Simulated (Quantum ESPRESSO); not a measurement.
# Ag (P6_3/mmc) in Quantum ESPRESSO: a series of runs, part 2 of 2

Quantum ESPRESSO 7.5. Earlier steps stand in the parts before.

### Step 3. Single point, LDA, 16.74 Å³/atom

pw.in reads:

```
&CONTROL
  calculation = 'scf'
  prefix = 'pwscf'
  outdir = './tmp'
  pseudo_dir = './pseudo'
  tprnfor = .true.
  tstress = .true.
  disk_io = 'nowf'
/
&SYSTEM
  ibrav = 0
  nat = 2
  ntyp = 1
  ecutwfc = 56
  ecutrho = 448
  nbnd = 27
  occupations = 'smearing'
  smearing = 'fd'
  degauss = 0.00367493
/
&ELECTRONS
  conv_thr = 4d-10
  electron_maxstep = 120
  mixing_beta = 0.5
/
ATOMIC_SPECIES
Ag   107.8682 ag_lda_v1.4.uspp.F.UPF
CELL_PARAMETERS angstrom
   2.8701872985    0.0000000000    0.0000000000
  -1.4350936493    2.4856551142    0.0000000000
   0.0000000000    0.0000000000    4.6922174607
ATOMIC_POSITIONS crystal
Ag     0.6666666667    0.3333333333    0.7500000000
Ag     0.3333333333    0.6666666667    0.2500000000
K_POINTS automatic
10 10 6 0 0 0
```

Potentials or basis: GBRV 1.5 LDA.

Started as:

```sh
$ OMP_NUM_THREADS=1 mpirun -n 2 pw.x -nk 2 -in pw.in > pw.out
```

pw.out:

```text
This program is part of the open-source Quantum ESPRESSO suite
     for quantum simulation of materials; please cite
[... 6 lines left out ...]
     using ibrav=0 with symmetry is DISCOURAGED, use correct ibrav instead

     K-points division:     npool     =       2
     Subspace diagonalization in iterative solution of the eigenvalue problem:
     a serial algorithm will be used

     G-vector sticks info
     --------------------
     sticks:   dense  smooth     PW     G-vecs:    dense   smooth      PW
     Sum         913     451    139                36071    12793    2177

     Using Slab Decomposition

     bravais-lattice index     =            0
     lattice parameter (alat)  =       5.4239  a.u.
     unit-cell volume          =     225.9050 (a.u.)^3
     number of atoms/cell      =            2
     number of atomic types    =            1
     number of electrons       =        38.00
     number of Kohn-Sham states=           27
     kinetic-energy cutoff     =      56.0000  Ry
     charge density cutoff     =     448.0000  Ry
     scf convergence threshold =      4.0E-10
     mixing beta               =       0.5000
     number of iterations used =            8  plain     mixing
     Exchange-correlation=  SLA  PZ   NOGX NOGC
                           (   1   1   0   0   0   0   0)

[... 108 lines left out ...]
     iteration #  1     ecut=    56.00 Ry     beta= 0.50
     Davidson diagonalization with overlap
     ethr =  1.00E-02,  avg # of iterations =  4.8

     total energy              =    -590.53394877 Ry
     estimated scf accuracy    <       2.44445738 Ry
[... 50 lines left out ...]
     iteration #  9     ecut=    56.00 Ry     beta= 0.50
     Davidson diagonalization with overlap
     ethr =  2.96E-12,  avg # of iterations =  2.0

     End of self-consistent calculation

          k = 0.0000 0.0000 0.0000 (  1641 PWs)   bands (ev):

   -74.3945 -74.3753 -38.0273 -37.8721 -37.8721 -37.8493 -37.8454 -37.8454
     9.3744  10.8759  12.5646  12.6712  12.6712  12.9220  12.9220  13.2947
    13.2947  14.3613  14.3613  16.8694  21.0103  33.3965  35.3426  35.6665
    35.8647  35.8647  38.2371
[... 150 lines left out ...]
   -74.3736 -74.3704 -38.0213 -38.0058 -37.9167 -37.9036 -37.8902 -37.8829
    10.8768  11.1526  11.7496  11.8634  12.9908  13.6385  13.9537  14.5669
    14.5980  14.6230  17.5550  18.6096  22.3922  22.4987  29.5729  30.6245
    30.6301  32.9273  34.0605

          k = 0.0000-0.5774-0.3058 (  1600 PWs)   bands (ev):

   -74.3720 -74.3720 -38.0183 -38.0183 -37.8986 -37.8986 -37.8933 -37.8933
    11.0149  11.0149  11.7107  11.7107  13.4475  13.4475  14.2986  14.2986
    14.5948  14.5948  18.0680  18.0680  22.0278  22.0278  31.1286  31.1286
    31.7090  31.7090  34.5000
[... 220 lines left out ...]
   -74.3706 -74.3706 -37.9936 -37.9936 -37.9486 -37.9486 -37.8847 -37.8847
    11.6485  11.6485  12.1892  12.1892  12.7318  12.7318  13.3607  13.3607
    14.4361  14.4361  20.5375  20.5375  23.5915  23.5915  23.9269  23.9269
    33.5717  33.5717  36.1969

     the Fermi energy is    17.3655 ev

!    total energy              =    -591.41854230 Ry
     estimated scf accuracy    <          1.1E-10 Ry
     smearing contrib. (-TS)   =      -0.00043902 Ry
     internal energy E=F+TS    =    -591.41810328 Ry

     The total energy is F=E-TS. E is the sum of the following terms:
     one-electron contribution =    -244.36550598 Ry
     hartree contribution      =     141.56641635 Ry
     xc contribution           =     -57.23789563 Ry
     ewald contribution        =    -431.38111802 Ry

     convergence has been achieved in   9 iterations

     Forces acting on atoms (cartesian axes, Ry/au):

     atom    1 type  1   force =     0.00000000    0.00000000    0.00000000
     atom    2 type  1   force =     0.00000000    0.00000000    0.00000000

     Total force =     0.000000     Total SCF correction =     0.000000

     Computing stress (Cartesian axis) and pressure

          total   stress  (Ry/bohr**3)                   (kbar)     P=      -51.67
  -0.00033707  -0.00000000   0.00000000          -49.59       -0.00        0.00
  -0.00000000  -0.00033707   0.00000000           -0.00      -49.59        0.00
   0.00000000   0.00000000  -0.00037961            0.00        0.00      -55.84

=------------------------------------------------------------------------------=
   JOB DONE.
=------------------------------------------------------------------------------=
```

It took 15 s on 2 MPI ranks of Arm Neoverse V2, shared host; peak memory 0.26 GiB.

Results:

```yaml
Free_energy: -8046.6592 eV
Pressure: -5.2 GPa
Band_gap_on_the_k_mesh: none (metal or under the smearing width)
```

### Step 4. Single point, LDA, 17.09 Å³/atom

pw.in, as its differences from that of step 3:

```diff
@@ -28,5 +28,5 @@
 CELL_PARAMETERS angstrom
-   2.8701872985    0.0000000000    0.0000000000
-  -1.4350936493    2.4856551142    0.0000000000
-   0.0000000000    0.0000000000    4.6922174607
+   2.8904005511    0.0000000000    0.0000000000
+  -1.4452002756    2.5031603044    0.0000000000
+   0.0000000000    0.0000000000    4.7252623344
 ATOMIC_POSITIONS crystal
```

Started as:

```sh
$ OMP_NUM_THREADS=1 mpirun -n 2 pw.x -nk 2 -in pw.in > pw.out
```

Wall time 15 s (2 MPI ranks of Arm Neoverse V2, shared host); peak memory 0.26 GiB.

The run converged. Its results:

- Free energy: -8046.6338 eV
- Pressure: -7.3 GPa
- Band gap on the k mesh: none (metal or under the smearing width)

### Step 5. Single point, LDA, 17.45 Å³/atom

pw.in, as its differences from that of step 4:

```diff
@@ -28,5 +28,5 @@
 CELL_PARAMETERS angstrom
-   2.8904005511    0.0000000000    0.0000000000
-  -1.4452002756    2.5031603044    0.0000000000
-   0.0000000000    0.0000000000    4.7252623344
+   2.9103349780    0.0000000000    0.0000000000
+  -1.4551674890    2.5204240244    0.0000000000
+   0.0000000000    0.0000000000    4.7578513803
 ATOMIC_POSITIONS crystal
```

Started as:

```sh
$ OMP_NUM_THREADS=1 mpirun -n 2 pw.x -nk 2 -in pw.in > pw.out
```

Run time: 19 s. Hardware: 2 MPI ranks of Arm Neoverse V2, shared host; peak memory 0.26 GiB.

Results (log left out):

```
Free energy            : -8046.5993 eV
Pressure               : -9.2 GPa
Band gap on the k mesh : none (metal or under the smearing width)
```

### Step 6. Single point, LDA, 17.81 Å³/atom

pw.in, as its differences from that of step 5:

```diff
@@ -28,5 +28,5 @@
 CELL_PARAMETERS angstrom
-   2.9103349780    0.0000000000    0.0000000000
-  -1.4551674890    2.5204240244    0.0000000000
-   0.0000000000    0.0000000000    4.7578513803
+   2.9300000000    0.0000000000    0.0000000000
+  -1.4650000000    2.5374544331    0.0000000000
+   0.0000000000    0.0000000000    4.7900000000
 ATOMIC_POSITIONS crystal
```

Potentials or basis: GBRV 1.5 LDA.

Started as:

```sh
$ OMP_NUM_THREADS=1 mpirun -n 2 pw.x -nk 2 -in pw.in > pw.out
```

Wall time 19 s (2 MPI ranks of Arm Neoverse V2, shared host); peak memory 0.26 GiB.

The run converged. Its results:

- Free energy: -8046.5571 eV
- Pressure: -10.8 GPa
- Band gap on the k mesh: none (metal or under the smearing width)

### Step 7. Single point, LDA, 18.16 Å³/atom

pw.in, as its differences from that of step 6:

```diff
@@ -28,5 +28,5 @@
 CELL_PARAMETERS angstrom
-   2.9300000000    0.0000000000    0.0000000000
-  -1.4650000000    2.5374544331    0.0000000000
-   0.0000000000    0.0000000000    4.7900000000
+   2.9494045390    0.0000000000    0.0000000000
+  -1.4747022695    2.5542592568    0.0000000000
+   0.0000000000    0.0000000000    4.8217227788
 ATOMIC_POSITIONS crystal
```

Started as:

```sh
$ OMP_NUM_THREADS=1 mpirun -n 2 pw.x -nk 2 -in pw.in > pw.out
```

Run time: 19 s. Hardware: 2 MPI ranks of Arm Neoverse V2, shared host; peak memory 0.26 GiB.

The run converged. Its results:

```yaml
Free_energy: -8046.5082 eV
Pressure: -12.2 GPa
Band_gap_on_the_k_mesh: none (metal or under the smearing width)
```

### Step 8. Single point, LDA, 18.52 Å³/atom

pw.in, as its differences from that of step 7:

```diff
@@ -28,5 +28,5 @@
 CELL_PARAMETERS angstrom
-   2.9494045390    0.0000000000    0.0000000000
-  -1.4747022695    2.5542592568    0.0000000000
-   0.0000000000    0.0000000000    4.8217227788
+   2.9685570532    0.0000000000    0.0000000000
+  -1.4842785266    2.5708458207    0.0000000000
+   0.0000000000    0.0000000000    4.8530335443
 ATOMIC_POSITIONS crystal
```

Started as:

```sh
$ OMP_NUM_THREADS=1 mpirun -n 2 pw.x -nk 2 -in pw.in > pw.out
```

Wall time 20 s (2 MPI ranks of Arm Neoverse V2, shared host); peak memory 0.28 GiB.

Results (log left out):

| Quantity | Value |
| --- | --- |
| Free energy | -8046.4536 eV |
| Pressure | -13.4 GPa |
| Band gap on the k mesh | none (metal or under the smearing width) |

### Step 9. Single point, LDA, 18.87 Å³/atom

pw.in, as its differences from that of step 8:

```diff
@@ -28,5 +28,5 @@
 CELL_PARAMETERS angstrom
-   2.9685570532    0.0000000000    0.0000000000
-  -1.4842785266    2.5708458207    0.0000000000
-   0.0000000000    0.0000000000    4.8530335443
+   2.9874655697    0.0000000000    0.0000000000
+  -1.4937327848    2.5872210763    0.0000000000
+   0.0000000000    0.0000000000    4.8839454194
 ATOMIC_POSITIONS crystal
```

Potentials or basis: GBRV 1.5 LDA.

Started as:

```sh
$ OMP_NUM_THREADS=1 mpirun -n 2 pw.x -nk 2 -in pw.in > pw.out
```

Wall time 15 s (2 MPI ranks of Arm Neoverse V2, shared host); peak memory 0.28 GiB.

The run converged. Its results:

```
Free energy            : -8046.3942 eV
Pressure               : -14.4 GPa
Band gap on the k mesh : none (metal or under the smearing width)
```

### Step 10. Equation of state, LDA

This step only gathers the single runs of the series.

Results:

- Equilibrium volume: 16.12 Å³/atom (rough: see the caveat)
- Bulk modulus at fixed shape and positions: 137 GPa (rough)

Energy against volume, from the lowest point:
| volume (Å³/atom) | energy (meV/atom) |
| --- | --- |
| 16.738 | 0.00 |
| 17.094 | 12.72 |
| 17.450 | 29.94 |
| 17.806 | 51.04 |
| 18.162 | 75.49 |
| 18.518 | 102.79 |
| 18.875 | 132.51 |

Caveat: the minimum lies near or beyond the end of the volumes run; the cell was scaled at fixed shape and fractional positions, which overstates the stiffness of a crystal with free parameters, most of all of layers and chains.
